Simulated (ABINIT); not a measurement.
# In2Au (Fm-3m) in ABINIT: reference runs

Aim: a first look at In2Au with PBEsol, on the cell as given.

Everything below comes from runs of ABINIT 10.8.3 (patched build). Logs are shortened: lines on timing, memory, paths and dates and some standing lists are left out, and cuts for length are marked. The log counts tension as positive stress, the text compression.

## (1) Starting point

Symmetry: Fm-3m, No. 225, cubic system. Conventional cell: a = 6.502 Å, b = 6.502 Å, c = 6.502 Å, α = 90.00°, β = 90.00°, γ = 90.00°. Au (site symmetry m-3m) is surrounded by 8 In at 2.82 Å. In (site symmetry -43m) has 4 Au at 2.82 Å as nearest neighbours.

## (2) Single point, PBEsol

File run.abi:

```
pp_dirpath "./"
pseudos "Au.upf, In.upf"

acell 8.6882204988 8.6882204988 8.6882204988
rprim
     0.0000000000     0.7071067812     0.7071067812
     0.7071067812     0.0000000000     0.7071067812
     0.7071067812     0.7071067812     0.0000000000
ntypat 2
znucl 79 49
natom 3
typat 1 2 2
xcart
     0.0000000000     0.0000000000     0.0000000000
     4.8765000000     4.8765000000     4.8765000000
     1.6255000000     1.6255000000     1.6255000000 Angstrom

ecut 1034.032677 eV

kptopt 1
ngkpt 7 7 7
nshiftk 1
shiftk 0.0 0.0 0.0

ixc -116133

nband 27
occopt 3
tsmear 0.05 eV

nstep 100
tolvrs 1.0e-10

iomode 3
prtwf 0
prteig 0
prtebands 0
enunit 2
prtden 1
prtvha 1
prtvclmb 1
prtpot 1
prtelf 1
```

Potentials or basis: PseudoDojo NC SR PBEsol v0.4.1 standard.

Started as:

```console
abinit run.abi > log 2>&1
```

run.abo:

```text
.Version 10.8.3 of ABINIT
 Symmetries : space group Fm -3 m (#225); Bravais cF (face-center cubic)
================================================================================
 Values of the parameters that define the memory need of the present run
     intxc =       0    ionmov =       0      iscf =       7    lmnmax =       7
     lnmax =       7     mgfft =      50  mpssoang =       4    mqgrid =    3001
     natom =       3  nloc_mem =       1    nspden =       1   nspinor =       1
    nsppol =       1      nsym =      48    n1xccc =    2501    ntypat =       2
    occopt =       3   xclevel =       2
       mpw =        5210          nfft =      125000          nkpt =          20
================================================================================
================================================================================

--------------------------------------------------------------------------------
------------- Echo of variables that govern the present computation ------------
--------------------------------------------------------------------------------
 -outvars: echo values of preprocessed input variables --------
            acell      8.6882204988E+00  8.6882204988E+00  8.6882204988E+00 Bohr
              amu      1.96966540E+02  1.14820000E+02
             ecut      3.80000000E+01 Hartree
           enunit           2
              ixc     -116133
         kptrlatt        7    0    0      0    7    0      0    0    7
          kptrlen      6.08175435E+01
            natom           3
            nband          27
            ngfft          50      50      50
             nkpt          20
            nstep         100
             nsym          48
           ntypat           2
           occopt           3
        prtebands           0
           prteig           0
           prtelf           1
           prtpot           1
         prtvclmb           1
           prtvha           1
            prtwf           0
            rprim      0.0000000000E+00  7.0710678120E-01  7.0710678120E-01
                       7.0710678120E-01  0.0000000000E+00  7.0710678120E-01
                       7.0710678120E-01  7.0710678120E-01  0.0000000000E+00
          spgroup         225
           tolvrs      1.00000000E-10
           tsmear      1.83746611E-03 Hartree
            typat      1  2  2
           xangst      0.0000000000E+00  0.0000000000E+00  0.0000000000E+00
                       4.8764999968E+00  4.8764999968E+00  4.8764999968E+00
                       1.6254999989E+00  1.6254999989E+00  1.6254999989E+00
            xcart      0.0000000000E+00  0.0000000000E+00  0.0000000000E+00
                       9.2152494469E+00  9.2152494469E+00  9.2152494469E+00
                       3.0717498156E+00  3.0717498156E+00  3.0717498156E+00
             xred      0.0000000000E+00  0.0000000000E+00  0.0000000000E+00
                       7.5000000000E-01  7.5000000000E-01  7.5000000000E-01
                       2.5000000000E-01  2.5000000000E-01  2.5000000000E-01
            znucl       79.00000   49.00000

================================================================================

 chkinp: Checking input parameters for consistency.

================================================================================
== DATASET  1 ==================================================================

--- !DatasetInfo
iteration_state: {dtset: 1, }
dimensions: {natom: 3, nkpt: 20, mband: 27, nsppol: 1, nspinor: 1, nspden: 1, mpw: 5210, }
cutoff_energies: {ecut:  38.0, pawecutdg:  -1.0, }
electrons: {nelect:   4.50000000E+01, charge:   0.00000000E+00, occopt:   3.00000000E+00, tsmear:   1.83746611E-03, }
meta: {optdriver: 0, ionmov: 0, optcell: 0, iscf: 7, paral_kgb: 0, }
...

 Real(R)+Recip(G) space primitive vectors, cartesian coordinates (Bohr,Bohr^-1):
 R(1)=  0.0000000  6.1434996  6.1434996  G(1)= -0.0813868  0.0813868  0.0813868
 R(2)=  6.1434996  0.0000000  6.1434996  G(2)=  0.0813868 -0.0813868  0.0813868
 R(3)=  6.1434996  6.1434996  0.0000000  G(3)=  0.0813868  0.0813868 -0.0813868
 Unit cell volume ucvol=  4.6374315E+02 bohr^3
 Angles (23,13,12)=  6.00000000E+01  6.00000000E+01  6.00000000E+01 degrees

 getcut: wavevector=  0.0000  0.0000  0.0000  ngfft=  50  50  50
         ecut(hartree)=     38.000   => boxcut(ratio)=   2.07470

--- Pseudopotential description ------------------------------------------------
- pspini: atom type   1  psp file is ./Au.upf
12 -116133 3 -1 1340                          pspcod,pspxc,lmax,lloc,mmax
     nproj     2     2     2     1

- pspini: atom type   2  psp file is ./In.upf
12 -116133 2 -1 1940                          pspcod,pspxc,lmax,lloc,mmax
     nproj     2     2     2     0

   3.71605402E+03                                ecore*ucvol(ha*bohr**3)
--------------------------------------------------------------------------------

================================================================================

--- !BeginCycle
iteration_state: {dtset: 1, }
solver: {iscf: 7, nstep: 100, nline: 4, wfoptalg: 0, }
tolerances: {tolvrs: 1.00E-10, }
...

     iter   Etot(hartree)      deltaE(h)  residm     vres2
 ETOT  1  -278.53438225887    -2.785E+02 4.875E-01 1.620E+03
 ETOT  2  -279.66706060052    -1.133E+00 3.862E-02 2.906E+03
 ETOT  3  -280.01737371001    -3.503E-01 1.074E-02 2.264E+02
 ETOT  4  -280.03630275750    -1.893E-02 2.693E-03 6.914E+01
 ETOT  5  -280.04438259422    -8.080E-03 8.933E-04 4.893E-01
 ETOT  6  -280.04433563608     4.696E-05 1.010E-03 9.680E-01
 ETOT  7  -280.04444296821    -1.073E-04 3.032E-04 3.719E-02
 ETOT  8  -280.04444710533    -4.137E-06 5.533E-04 8.861E-04
 ETOT  9  -280.04444719814    -9.282E-08 1.136E-04 8.298E-05
 ETOT 10  -280.04444720761    -9.468E-09 2.963E-04 5.620E-08
 ETOT 11  -280.04444720763    -1.756E-11 4.666E-05 8.856E-10
 ETOT 12  -280.04444720764    -1.273E-11 1.245E-04 3.566E-10
 ETOT 13  -280.04444720763     8.242E-12 3.210E-05 9.887E-12

 At SCF step   13       vres2   =  9.89E-12 < tolvrs=  1.00E-10 =>converged.

 Compute ELF
--------------------------------------------------------------------------------

 Compute kinetic energy density

 Compute gradient of the electron density
 Electron Localization Function (ELF) [min:0;max:1]
)     Maximum=    7.7399E-01  at reduced coord.    0.0800    0.9200    0.9200
)     Minimum=    2.1326E-07  at reduced coord.    0.2600    0.2400    0.2400
   Integrated=    1.2043E+02

--------------------------------------------------------------------------------
 End of ELF section

 Cartesian components of stress tensor (hartree/bohr^3)
  sigma(1 1)= -5.60705651E-05  sigma(3 2)=  0.00000000E+00
  sigma(2 2)= -5.60705651E-05  sigma(3 1)=  0.00000000E+00
  sigma(3 3)= -5.60705651E-05  sigma(2 1)=  0.00000000E+00

--- !ResultsGS
iteration_state: {dtset: 1, }
comment   : Summary of ground state results
lattice_vectors:
- [  0.0000000,   6.1434996,   6.1434996, ]
- [  6.1434996,   0.0000000,   6.1434996, ]
- [  6.1434996,   6.1434996,   0.0000000, ]
lattice_lengths: [   8.68822,    8.68822,    8.68822, ]
lattice_angles: [ 60.000,  60.000,  60.000, ] # degrees, (23, 13, 12)
lattice_volume:   4.6374315E+02
convergence: {deltae:  8.242E-12, res2:  9.887E-12, residm:  3.210E-05, diffor: null, }
etotal    :  -2.80044447E+02
entropy   :   0.00000000E+00
fermie    :   3.02549761E-01
cartesian_stress_tensor: # hartree/bohr^3
- [ -5.60705651E-05,   0.00000000E+00,   0.00000000E+00, ]
- [  0.00000000E+00,  -5.60705651E-05,   0.00000000E+00, ]
- [  0.00000000E+00,   0.00000000E+00,  -5.60705651E-05, ]
pressure_GPa:   1.6497E+00
xred      :
- [  0.0000E+00,   0.0000E+00,   0.0000E+00, Au]
- [  7.5000E-01,   7.5000E-01,   7.5000E-01, In]
- [  2.5000E-01,   2.5000E-01,   2.5000E-01, In]
cartesian_forces: # hartree/bohr
- [ -1.25552325E-30,   2.39690802E-30,   5.70692387E-31, ]
- [  4.56553909E-31,   4.10898518E-30,  -5.93520082E-30, ]
- [  7.98969341E-31,  -6.50589321E-30,   5.36450844E-30, ]
force_length_stats: {min:   2.76535649E-30, max:   8.47012097E-30, mean:   6.15621723E-30, }
...

 Integrated electronic density in atomic spheres:
 ------------------------------------------------
 Atom  Sphere_radius  Integrated_density
    1        2.00000         15.53677285
    2        2.00000          9.88757584
    3        2.00000          9.88757584
================================================================================

 ----iterations are completed or convergence reached----

 Mean square residual over all n,k,spin=   15.075E-08; max=  32.098E-06
 reduced coordinates (array xred) for    3 atoms
       0.000000000000      0.000000000000      0.000000000000
       0.750000000000      0.750000000000      0.750000000000
       0.250000000000      0.250000000000      0.250000000000
 rms dE/dt=  2.6572E-29; max dE/dt=  4.2073E-29; dE/dt below (all hartree)
    1       0.000000000000      0.000000000000      0.000000000000
    2       0.000000000000      0.000000000000     -0.000000000000
    3       0.000000000000     -0.000000000000      0.000000000000

 cartesian coordinates (angstrom) at end:
    1      0.00000000000000     0.00000000000000     0.00000000000000
    2      4.87649999677424     4.87649999677424     4.87649999677424
    3      1.62549999892475     1.62549999892475     1.62549999892475

 cartesian forces (hartree/bohr) at end:
    1     -0.00000000000000     0.00000000000000     0.00000000000000
    2      0.00000000000000     0.00000000000000    -0.00000000000000
    3      0.00000000000000    -0.00000000000000     0.00000000000000
 frms,max,avg= 3.8254841E-30 6.5058932E-30   0.000E+00  0.000E+00  0.000E+00 h/b

 cartesian forces (eV/Angstrom) at end:
    1     -0.00000000000000     0.00000000000000     0.00000000000000
    2      0.00000000000000     0.00000000000000    -0.00000000000000
    3      0.00000000000000    -0.00000000000000     0.00000000000000
 frms,max,avg= 1.9671430E-28 3.3454648E-28   0.000E+00  0.000E+00  0.000E+00 e/A
 length scales=  8.688220498800  8.688220498800  8.688220498800 bohr
              =  4.597608288146  4.597608288146  4.597608288146 angstroms
 Fermi (or HOMO) energy (hartree) =   0.30255   Average Vxc (hartree)=  -0.41913
 Eigenvalues (hartree) for nkpt=  20  k points:
 kpt#   1, nband= 27, wtk=  0.00292, kpt=  0.0000  0.0000  0.0000 (reduced coord)
  -3.61658   -1.82636   -1.82636   -1.82636   -0.24565   -0.24565   -0.24000   -0.24000
  -0.24000   -0.22973   -0.22973   -0.22973   -0.22228   -0.22228   -0.06803    0.09398
   0.09398    0.09398    0.12619    0.12619    0.31171    0.41548    0.41548    0.41548
   0.43902    0.43902    0.43902
      occupation numbers for kpt#   1
   2.00000    2.00000    2.00000    2.00000    2.00000    2.00000    2.00000    2.00000
   2.00000    2.00000    2.00000    2.00000    2.00000    2.00000    2.00000    2.00000
   2.00000    2.00000    2.00000    2.00000    0.01362    0.00000    0.00000    0.00000
   0.00000    0.00000    0.00000
 prteigrs : prtvol=0 or 1, do not print more k-points.

 Fermi (or HOMO) energy (eV) =   8.23280   Average Vxc (eV)= -11.40516
 Eigenvalues (   eV  ) for nkpt=  20  k points:
 kpt#   1, nband= 27, wtk=  0.00292, kpt=  0.0000  0.0000  0.0000 (reduced coord)
 -98.41210  -49.69791  -49.69791  -49.69791   -6.68457   -6.68457   -6.53084   -6.53084
  -6.53084   -6.25126   -6.25126   -6.25126   -6.04858   -6.04858   -1.85108    2.55723
   2.55723    2.55723    3.43376    3.43376    8.48194   11.30572   11.30572   11.30572
  11.94621   11.94621   11.94632
 prteigrs : prtvol=0 or 1, do not print more k-points.

--- !EnergyTerms
iteration_state     : {dtset: 1, }
comment             : Components of total free energy in Hartree
kinetic             :  1.25988338304831E+02
hartree             :  6.66014483459745E+01
xc                  : -6.48197980999543E+01
Ewald energy        : -1.77645532078216E+02
psp_core            :  8.01317288588285E+00
local_psp           : -2.11141615388759E+02
non_local_psp       : -2.70399347202107E+01
internal            : -2.80043920750451E+02
'-kT*entropy'       : -5.26457183155740E-04
total_energy        : -2.80044447207634E+02
total_energy_eV     : -7.62039761900917E+03
band_energy         : -2.07302328158611E+01
...

 Cartesian components of stress tensor (hartree/bohr^3)
  sigma(1 1)= -5.60705651E-05  sigma(3 2)=  0.00000000E+00
  sigma(2 2)= -5.60705651E-05  sigma(3 1)=  0.00000000E+00
  sigma(3 3)= -5.60705651E-05  sigma(2 1)=  0.00000000E+00

-Cartesian components of stress tensor (GPa)         [Pressure=  1.6497E+00 GPa]
- sigma(1 1)= -1.64965298E+00  sigma(3 2)=  0.00000000E+00
- sigma(2 2)= -1.64965298E+00  sigma(3 1)=  0.00000000E+00
- sigma(3 3)= -1.64965298E+00  sigma(2 1)=  0.00000000E+00

== END DATASET(S) ==============================================================
================================================================================

 -outvars: echo values of variables after computation  --------
            acell      8.6882204988E+00  8.6882204988E+00  8.6882204988E+00 Bohr
           etotal     -2.8004444721E+02
            fcart     -1.2555232509E-30  2.3969080244E-30  5.7069238676E-31
                       4.5655390941E-31  4.1089851847E-30 -5.9352008223E-30
                       7.9896934147E-31 -6.5058932091E-30  5.3645084356E-30
            rprim      0.0000000000E+00  7.0710678120E-01  7.0710678120E-01
                       7.0710678120E-01  0.0000000000E+00  7.0710678120E-01
                       7.0710678120E-01  7.0710678120E-01  0.0000000000E+00
           strten     -5.6070565135E-05 -5.6070565135E-05 -5.6070565135E-05
                       0.0000000000E+00  0.0000000000E+00  0.0000000000E+00
           xangst      0.0000000000E+00  0.0000000000E+00  0.0000000000E+00
                       4.8764999968E+00  4.8764999968E+00  4.8764999968E+00
                       1.6254999989E+00  1.6254999989E+00  1.6254999989E+00
             xred      0.0000000000E+00  0.0000000000E+00  0.0000000000E+00
                       7.5000000000E-01  7.5000000000E-01  7.5000000000E-01
                       2.5000000000E-01  2.5000000000E-01  2.5000000000E-01
 Calculation completed.
```

Wall time 2.5 min (1 thread of Intel Xeon 6975P-C (Granite Rapids), shared host); peak memory 0.13 GiB.

What came out:

```yaml
Free_energy: -7620.3976 eV
Pressure: 1.6 GPa
Band_gap_on_the_k_mesh: none (metal or under the smearing width)
Valence_electrons_inside_the_program's_atomic_spheres: Au 15.54; In 9.89
```

The run has no spin-orbit coupling, so splittings on Au are missing.
